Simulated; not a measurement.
# Sb: the effect of functional

The system is Sb.

```xyz
2
Lattice="3.4203 0.0000 0.0000 -1.7102 2.9621 0.0000 0.0000 0.0000 5.5774" Properties=species:S:1:pos:R:3 pbc="T T T"
Sb    1.7102    0.9874    4.1831
Sb    0.0000    1.9747    1.3944
```

This isn't the form of Sb at room conditions, which is rhombohedral.

The cell isn't the ideal one: volume scaled by 1.06.

Alike in all runs:

```yaml
Program: an electronic-structure code
Task: single point
Potentials_or_basis: all-electron LAPW, scalar-relativistic
Cutoff: 148 eV (chosen from the basis error)
Basis_error_allowed: 0.001 eV/atom
k_mesh: 9 × 9 × 5
Occupations: fermi-dirac, width 0.05 eV
Spin: no spin polarisation
```

Q: One run gave: pressure -5.7 GPa. Which functional did it use?
A. r2SCAN
B. PBEsol
C. LDA

A: C.

```tsv
functional	pressure (GPa)
LDA	-5.7
PBEsol	-4.7
r2SCAN	-2.6
```

Runs at the PBE level aren't shown here.

Wall times with 2 atoms in the input: PBEsol single point, 4.3 s; LDA single point, 4.4 s; r2SCAN single point, 5.7 s. They ran on one thread of Intel Xeon Platinum 8488C (Sapphire Rapids). This isn't a like-for-like benchmark. The hosts were shared, and the program was a development build.
